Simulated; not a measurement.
# Ti2O (P-3m1): a series of runs

The runs below take Ti2O through single point, equation of state, with LDA.

Program: an electronic-structure code. These are calculated values, not measurements. Logs are shortened: lines on timing, memory, paths and dates and some standing lists are left out, and cuts for length are marked.

### 1 Starting point

The structure is trigonal, space group P-3m1 (No. 164). Conventional cell: a = 2.919 Å, b = 2.919 Å, c = 4.713 Å, α = 90.00°, β = 90.00°, γ = 120.00°. Ti (site symmetry 3m) is surrounded by 3 O at 2.14 Å. O (site symmetry -3m) is surrounded by 6 Ti at 2.14 Å.

### 2 Single point, LDA, 10.90 Å³/atom (volume scaled by 0.94)

File input.yaml:

```yaml
crystal:
  lattice:
    - [2.8598036858, 0.0, 0.0]
    - [-1.4299018429, 2.4766626417, 0.0]
    - [0.0, 0.0, 4.6167893304]
  atoms:
    - { symbol: Ti, position: [0.3333333333, 0.6666666667, 0.72126] }
    - { symbol: Ti, position: [0.6666666667, 0.3333333333, 0.27874] }
    - { symbol: O, position: [0.0, 0.0, 0.0] }
kpoints:
  mp_grid: { grid: [10, 10, 6] }
scf:
  occupations: { method: fermi_dirac, width: 0.05 }
hamiltonian:
  xc: lda
  pseudopotentials: { kind: all_electron, lapw: { basis_error: 0.002 } }
output:
  forces: true
  stress: true
  eigenvalues: true
```

Potentials or basis: all-electron LAPW, scalar-relativistic.

Command:

```
$ dft run input.yaml --threads 2 --pin off --max-ram 6144MiB --backend cpu --events-out ev --progress --plain --runs-dir out
```

The program printed:

```text
Warning: RAYON_NUM_THREADS=2 ignored (pool sized by the plan → 2); use --threads N
LAPW: plane waves up to 9.324 Å⁻¹, error target 2.0e-3 eV per atom; small_component_spin mean_spin; O in spheres of 0.966 Å, 8 of its electrons in bands, Dirac shells []; Ti in spheres of 1.128 Å, 18 of its electrons in bands, Dirac shells [] (how accurate: hamiltonian.pseudopotentials.lapw.basis_error, Limitations)
Engine: dft, aarch64-unknown-linux-gnu
Pseudopotentials: kind: all_electron
Pseudopotential: Ti, LAPW, valence charge 18, lapw/all_electron/scalar/gaussian/Ti, Koelling and Harmon's equation, gaussian nucleus
Pseudopotential: O, LAPW, valence charge 8, lapw/all_electron/scalar/gaussian/O, Koelling and Harmon's equation, gaussian nucleus
Functional definition: SPW92
  exchange = slater_x
  correlation = pw_c
Crystal: 3 atoms, lattice volume = 32.700 Å³
Basis set: ecut = 331.25393356350855 eV, 451 PW (Γ), exchange–correlation at level 2
Bands: 27, of which v1, the nominal top of the filled ones, is band 22 counted from 1 (21 counted from 0)
Symmetry: 12 space group operations
Space group: P-3m1 (ITA 164), of the structure as read, at distance tolerance 3.2e-5 Å
k-points: 72 of 600
Non-local potential: Ti, projectors of the file, none
Non-local potential: O, projectors of the file, none
Initial density: superposition of atomic densities (chi_scale 0.1, normalization cell, long waves kept (reshape's long-wave potential 0.14 eV rms))
Initial wavefunctions: plane waves of lowest kinetic energy (no species holds an atomic orbital)
Functional: x = slater, c = lda
iter 1 solved again at ethr=5.36e-3 eV; its pass at ethr=1.00e-1 eV (dr2=2.36e0 eV) is discarded
SCF iter   1: F=—  HF=-48409.015563 eV  |F-HF|=—  |Δ(HF+E_count)|=         —  Δρ=8.33e-2  dr2=2.36e0  ethr=5.36e-3  ⟨swp⟩=2.0  Hψ=12644  notcnv=0
preconditioner: auto → Kerker (q_TF=auto, 2.867 Å⁻¹)  [metal: Δε(μ)=0.090 eV  Ē_g=21.071 eV  σ=0.050 eV  W_gap=0.39  n_scr=10 (ndim 8)  ℏωp=33.1 eV  f_vac=0.000  D(μ)=0.55/eV (n_scr^D=2)]
SCF iter   2: F=—  HF=-48408.044559 eV  |F-HF|=—  |Δ(HF+E_count)|=   9.71e-1  Δρ=3.12e-2  dr2=1.07e0  ethr=5.36e-3  ⟨swp⟩=3.0  Hψ=6153  notcnv=0
SCF iter   3: F=—  HF=-48407.790226 eV  |F-HF|=—  |Δ(HF+E_count)|=   2.54e-1  Δρ=3.00e-2  dr2=5.56e-1  ethr=2.43e-3  ⟨swp⟩=2.0  Hψ=6310  notcnv=0
SCF iter   4: F=—  HF=-48407.653350 eV  |F-HF|=—  |Δ(HF+E_count)|=   1.37e-1  Δρ=8.34e-3  dr2=8.36e-2  ethr=1.26e-3  ⟨swp⟩=2.4  Hψ=6027  notcnv=0
SCF iter   5: F=—  HF=-48407.628830 eV  |F-HF|=—  |Δ(HF+E_count)|=         —  Δρ=4.34e-3  dr2=1.25e-2  ethr=1.90e-4  ⟨swp⟩=3.0  Hψ=6521  notcnv=0
the basis was enlarged: its passes take 158.1 KiB over the memory plan, 2 of 2 planned eigensolver slots
iter 6 solved again at ethr=1.34e-6 eV; its pass at ethr=2.83e-5 eV (dr2=5.89e-4 eV) is discarded
SCF iter   6: F=—  HF=-48407.624534 eV  |F-HF|=—  |Δ(HF+E_count)|=   4.30e-3  Δρ=1.04e-3  dr2=5.83e-4  ethr=1.34e-6  ⟨swp⟩=2.0  Hψ=10215  notcnv=0
SCF iter   7: F=—  HF=-48407.624175 eV  |F-HF|=—  |Δ(HF+E_count)|=   3.59e-4  Δρ=4.27e-4  dr2=6.93e-5  ethr=1.33e-6  ⟨swp⟩=3.0  Hψ=6291  notcnv=0
SCF iter   8: F=—  HF=-48407.624112 eV  |F-HF|=—  |Δ(HF+E_count)|=   6.31e-5  Δρ=2.27e-4  dr2=2.85e-5  ethr=1.58e-7  ⟨swp⟩=2.0  Hψ=6066  notcnv=0
SCF iter   9: F=—  HF=-48407.624102 eV  |F-HF|=—  |Δ(HF+E_count)|=   9.92e-6  Δρ=1.07e-4  dr2=6.13e-6  ethr=6.49e-8  ⟨swp⟩=2.1  Hψ=6075  notcnv=0
SCF iter  10: F=-48407.624099 eV  HF=-48407.624099 eV  |F-HF|=5.26e-8  |Δ(HF+E_count)|=   2.30e-6  Δρ=1.50e-5  dr2=8.71e-8  ethr=1.39e-8  ⟨swp⟩=2.1  Hψ=6070  notcnv=0
SCF 1 converged in 10 iterations: F = -48407.624099 eV  dr2 = 8.71e-8
SCF converged after 10 iterations
Free energy (F): -48407.624099 eV
Harris-Foulkes:  -48407.624099 eV  (|F-HF|=5.26e-8)
Internal energy: -48407.616889 eV  (E = F + TS)
E sigma→0 (E₀):  -48407.620494 eV
Entropy (-TS):   -0.007210 eV (-2.403 meV/atom)
Fermi energy:    17.343336 eV
--- Per-component energies (eV) ---
  E_band       = -6210.427063
  E_kinetic    = 48830.309793
  E_xc         = -2420.962685
  E_electrostatic = -94816.963997  (all electrons and nuclei)
  E_smearing   = -0.007210  (= −TS)
  E_closure    = 0.000000  (closes the sum)
  E_atoms      = -48381.078692  (free atoms, spherical and without spin; not in F)
  Σ components = -48407.624099   (vs F -48407.624099, Δ=0.00e0)
  Basis errors (estimates in eV, not in F): energy 6.3e-4 per atom: plane waves 5.4e-4 (3.1e-4 summed), levels above the bands 1.3e-17, relativity 1.2e-8, radial functions 8.3e-5, core shells 2.3e-6; eigenvalues (radial functions only) 1.9e-6; not estimated: angular momenta, meshes, grids; target (lapw.basis_error) 2.0e-3; muffin-tin radii O 0.966 Å, Ti 1.128 Å
--- Forces (eV/Å), atoms counted from 1 ---
  atom   1  Ti     0.00000000    -0.00000000     1.48462081
  atom   2  Ti    -0.00000000     0.00000000    -1.48462081
  atom   3  O     -0.00000000     0.00000000     0.00000000
  max |Σ_I F_I| component: 6.57e-32 eV/Å
--- Stress (GPa, compression-positive) ---
       11.110283       0.000000       0.000000
        0.000000      11.110283      -0.000000
        0.000000       0.000000      16.530178
  P = ⅓ Tr σ = 12.9169 GPa (129.169 kbar)
--- Band table (eV; the first three rows and the last of 72) ---
  k-point 0: bands = ["-487.0874", "-420.3431", "-420.3431", "-420.3312", "-420.3312", "-420.3312", "-420.3312", "-39.0639", "-38.8205", "-16.2561", "-15.2627", "-15.2627", "-15.1265", "-15.1093", "-15.1093", "-3.6602", "9.4464", "11.3443", "11.3443", "13.8768", "16.9519", "17.7439", "17.8311", "17.8311", "18.3741", "18.3741", "18.7970"]
  k-point 1: bands = ["-487.0874", "-420.3431", "-420.3431", "-420.3312", "-420.3312", "-420.3312", "-420.3312", "-39.0540", "-38.8308", "-16.1903", "-15.2587", "-15.2587", "-15.2032", "-15.1133", "-15.1133", "-3.6330", "9.3227", "11.3160", "11.3160", "14.1676", "16.6392", "17.7769", "17.7769", "18.1272", "18.3745", "18.3745", "19.1290"]
  k-point 2: bands = ["-487.0874", "-420.3431", "-420.3431", "-420.3312", "-420.3312", "-420.3312", "-420.3312", "-39.0309", "-38.8548", "-16.0135", "-15.4016", "-15.2501", "-15.2501", "-15.1219", "-15.1219", "-3.5786", "9.0988", "11.2612", "11.2612", "14.8169", "16.2338", "17.5377", "17.5377", "18.6641", "18.9408", "18.9408", "19.5333"]
  k-point 71: bands = ["-487.0874", "-420.3431", "-420.3431", "-420.3312", "-420.3312", "-420.3312", "-420.3312", "-38.8260", "-38.8070", "-15.9363", "-15.9326", "-15.7424", "-15.6187", "-15.2544", "-15.2297", "-3.0590", "9.2957", "9.7161", "10.2160", "15.6547", "16.5279", "16.5796", "18.6677", "18.7626", "19.3842", "20.3979", "20.5052"]
```

Wall time 14 s (2 threads of Arm Neoverse V1, shared host); peak memory 0.43 GiB.

Results:

```yaml
Free_energy: -48407.6241 eV
Pressure: 12.9 GPa
Largest_force: 1.485 eV/Å
Band_gap_on_the_k_mesh: none (metal or under the smearing width)
```

Caveat: semilocal functionals often make such compounds metallic where correlation or magnetic order opens a gap, which also shifts bond lengths; forces of over 1 eV/Å show positions far from the minimum, so gaps and moduli don't describe the material at rest.

### 3 Single point, LDA, 11.13 Å³/atom (volume scaled by 0.96)

input.yaml: that of step 2 with these lines changed.

```diff
@@ -2,5 +2,5 @@
   lattice:
-    - [2.8598036858, 0.0, 0.0]
-    - [-1.4299018429, 2.4766626417, 0.0]
-    - [0.0, 0.0, 4.6167893304]
+    - [2.8799438119, 0.0, 0.0]
+    - [-1.439971906, 2.4941045026, 0.0]
+    - [0.0, 0.0, 4.6493030025]
   atoms:
```

Potentials or basis: all-electron LAPW, scalar-relativistic.

Command:

```
$ dft run input.yaml --threads 2 --pin off --max-ram 6144MiB --backend cpu --events-out ev --progress --plain --runs-dir out
```

Wall time 15 s (2 threads of Arm Neoverse V1, shared host); peak memory 0.42 GiB.

It converged, with:

```yaml
Free_energy: -48407.6683 eV
Pressure: 7.5 GPa
Largest_force: 1.477 eV/Å
Band_gap_on_the_k_mesh: none (metal or under the smearing width)
```

Caveat: semilocal functionals often make such compounds metallic where correlation or magnetic order opens a gap, which also shifts bond lengths; forces of over 1 eV/Å show positions far from the minimum, so gaps and moduli don't describe the material at rest.

### 4 Single point, LDA, 11.36 Å³/atom (volume scaled by 0.98)

input.yaml: that of step 3 with these lines changed.

```diff
@@ -2,5 +2,5 @@
   lattice:
-    - [2.8799438119, 0.0, 0.0]
-    - [-1.439971906, 2.4941045026, 0.0]
-    - [0.0, 0.0, 4.6493030025]
+    - [2.899806121, 0.0, 0.0]
+    - [-1.4499030605, 2.5113057669, 0.0]
+    - [0.0, 0.0, 4.6813681744]
   atoms:
```

Command:

```
$ dft run input.yaml --threads 2 --pin off --max-ram 6144MiB --backend cpu --events-out ev --progress --plain --runs-dir out
```

Wall time 15 s (2 threads of Arm Neoverse V1, shared host); peak memory 0.43 GiB.

The run converged. Its results:

```
Free energy            : -48407.6902 eV
Pressure               : 2.7 GPa
Largest force          : 1.464 eV/Å
Band gap on the k mesh : none (metal or under the smearing width)
```

Caveat: semilocal functionals often make such compounds metallic where correlation or magnetic order opens a gap, which also shifts bond lengths; forces of over 1 eV/Å show positions far from the minimum, so gaps and moduli don't describe the material at rest.

### 5 Single point, LDA, 11.60 Å³/atom

input.yaml: that of step 4 with these lines changed.

```diff
@@ -2,5 +2,5 @@
   lattice:
-    - [2.899806121, 0.0, 0.0]
-    - [-1.4499030605, 2.5113057669, 0.0]
-    - [0.0, 0.0, 4.6813681744]
+    - [2.9194, 0.0, 0.0]
+    - [-1.4597, 2.5282745638, 0.0]
+    - [0.0, 0.0, 4.713]
   atoms:
```

Command:

```
$ dft run input.yaml --threads 2 --pin off --max-ram 6144MiB --backend cpu --events-out ev --progress --plain --runs-dir out
```

Wall time 15 s (2 threads of Arm Neoverse V1, shared host); peak memory 0.42 GiB.

Results (log left out):

```yaml
Free_energy: -48407.6921 eV
Pressure: -1.7 GPa
Largest_force: 1.449 eV/Å
Band_gap_on_the_k_mesh: none (metal or under the smearing width)
```

Caveat: semilocal functionals often make such compounds metallic where correlation or magnetic order opens a gap, which also shifts bond lengths; forces of over 1 eV/Å show positions far from the minimum, so gaps and moduli don't describe the material at rest.

### 6 Single point, LDA, 11.83 Å³/atom (volume scaled by 1.02)

input.yaml: that of step 5 with these lines changed.

```diff
@@ -2,5 +2,5 @@
   lattice:
-    - [2.9194, 0.0, 0.0]
-    - [-1.4597, 2.5282745638, 0.0]
-    - [0.0, 0.0, 4.713]
+    - [2.9387343383, 0.0, 0.0]
+    - [-1.4693671691, 2.5450185919, 0.0]
+    - [0.0, 0.0, 4.7442128302]
   atoms:
```

Potentials or basis: all-electron LAPW, scalar-relativistic.

Command:

```
$ dft run input.yaml --threads 2 --pin off --max-ram 6144MiB --backend cpu --events-out ev --progress --plain --runs-dir out
```

Run time: 15 s. Hardware: 2 threads of Arm Neoverse V1, shared host; peak memory 0.42 GiB.

It converged, with:

* Free energy: -48407.6760 eV
* Pressure: -5.6 GPa
* Largest force: 1.430 eV/Å
* Band gap on the k mesh: none (metal or under the smearing width)

Caveat: semilocal functionals often make such compounds metallic where correlation or magnetic order opens a gap, which also shifts bond lengths; forces of over 1 eV/Å show positions far from the minimum, so gaps and moduli don't describe the material at rest.

### 7 Single point, LDA, 12.06 Å³/atom (volume scaled by 1.04)

input.yaml: that of step 6 with these lines changed.

```diff
@@ -2,5 +2,5 @@
   lattice:
-    - [2.9387343383, 0.0, 0.0]
-    - [-1.4693671691, 2.5450185919, 0.0]
-    - [0.0, 0.0, 4.7442128302]
+    - [2.9578175635, 0.0, 0.0]
+    - [-1.4789087818, 2.5615451498, 0.0]
+    - [0.0, 0.0, 4.7750202702]
   atoms:
```

Command:

```
$ dft run input.yaml --threads 2 --pin off --max-ram 6144MiB --backend cpu --events-out ev --progress --plain --runs-dir out
```

It took 15 s on 2 threads of Arm Neoverse V1, shared host; peak memory 0.42 GiB.

It converged, with:

* Free energy: -48407.6436 eV
* Pressure: -9.2 GPa
* Largest force: 1.409 eV/Å
* Band gap on the k mesh: none (metal or under the smearing width)

Caveat: semilocal functionals often make such compounds metallic where correlation or magnetic order opens a gap, which also shifts bond lengths; forces of over 1 eV/Å show positions far from the minimum, so gaps and moduli don't describe the material at rest.

### 8 Single point, LDA, 12.29 Å³/atom (volume scaled by 1.06)

input.yaml: that of step 7 with these lines changed.

```diff
@@ -2,5 +2,5 @@
   lattice:
-    - [2.9578175635, 0.0, 0.0]
-    - [-1.4789087818, 2.5615451498, 0.0]
-    - [0.0, 0.0, 4.7750202702]
+    - [2.9766576738, 0.0, 0.0]
+    - [-1.4883288369, 2.5778611639, 0.0]
+    - [0.0, 0.0, 4.8054352321]
   atoms:
```

Command:

```
$ dft run input.yaml --threads 2 --pin off --max-ram 6144MiB --backend cpu --events-out ev --progress --plain --runs-dir out
```

Run time: 15 s. Hardware: 2 threads of Arm Neoverse V1, shared host; peak memory 0.42 GiB.

It converged, with:

| Item | Value |
| --- | --- |
| Free energy | -48407.5967 eV |
| Pressure | -12.4 GPa |
| Largest force | 1.386 eV/Å |
| Band gap on the k mesh | none (metal or under the smearing width) |

Caveat: semilocal functionals often make such compounds metallic where correlation or magnetic order opens a gap, which also shifts bond lengths; forces of over 1 eV/Å show positions far from the minimum, so gaps and moduli don't describe the material at rest.

### 9 Equation of state, LDA

Potentials or basis: all-electron LAPW, scalar-relativistic.

No new run: the results of the series are fitted here.

Results:

```yaml
Equilibrium_volume: 11.50 Å³/atom
Bulk_modulus_at_fixed_shape_and_positions: 214 GPa
Pressure_derivative_of_the_bulk_modulus: 4.2
```

Energy against volume, from the lowest point:
```csv
volume (Å³/atom),energy (meV/atom)
10.900,22.66
11.132,7.94
11.364,0.62
11.596,0.00
11.828,5.37
12.059,16.14
12.291,31.78
```

Caveat: the cell was scaled at fixed shape and fractional positions, which overstates the stiffness of a crystal with free parameters, most of all of layers and chains.
